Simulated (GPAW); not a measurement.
B5W2:

```xyz
7
Lattice="1.5055 0.8692 6.9767 -1.5055 0.8692 6.9767 0.0000 -1.7384 6.9767" Properties=species:S:1:pos:R:3 pbc="T T T"
W     0.0000    0.0000   19.3603
W     0.0000    0.0000    1.5698
B     0.0000    0.0000   10.4650
B     0.0000    0.0000   13.9603
B     0.0000    0.0000    6.9697
B     0.0000    0.0000   17.0370
B     0.0000    0.0000    3.8930
```

Base run:

| Quantity | Value |
| --- | --- |
| Program | GPAW 26.7.0 |
| Functional | PBE |
| Potentials or basis | GPAW PAW data sets (gpaw-data 1.2.1) |
| Cutoff | 600 eV |
| Basis | pw |
| k mesh | 8 × 8 × 8 |
| Occupations | fermi-dirac, width 0.05 eV |
| Spin | no spin polarisation |

Its results: band gap on the k mesh none (metal or under the smearing width); pressure 27.9 GPa; largest force 0.502 eV/Å.

The run is repeated on the same cell with these changes: cutoff from 600 eV to 650 eV; k mesh from 8 × 8 × 8 to 6 × 6 × 6. What comes out?

Band gap on the k mesh none (metal or under the smearing width); pressure 28.4 GPa; largest force 0.413 eV/Å.

Caveats: some runs use coarse meshes; the cutoff is short for stress and forces, so pressures can be off by a GPa or more; so large a pressure means that the cell lies far from this level's equilibrium, or that cutoff or potentials fall short (some runs); the pressure on the cell as given is tens of GPa (some runs).

Not every run made on this cell is shown here.

Of two timed runs behind this (PBE single point; inputs of 7 atoms), the shorter needed 2.3 min of wall time and the longer 2.8 min, on one thread of AMD EPYC 9R45 (Zen 5) or Intel Xeon 6975P-C (Granite Rapids). The hosts were shared, so the times are rough.
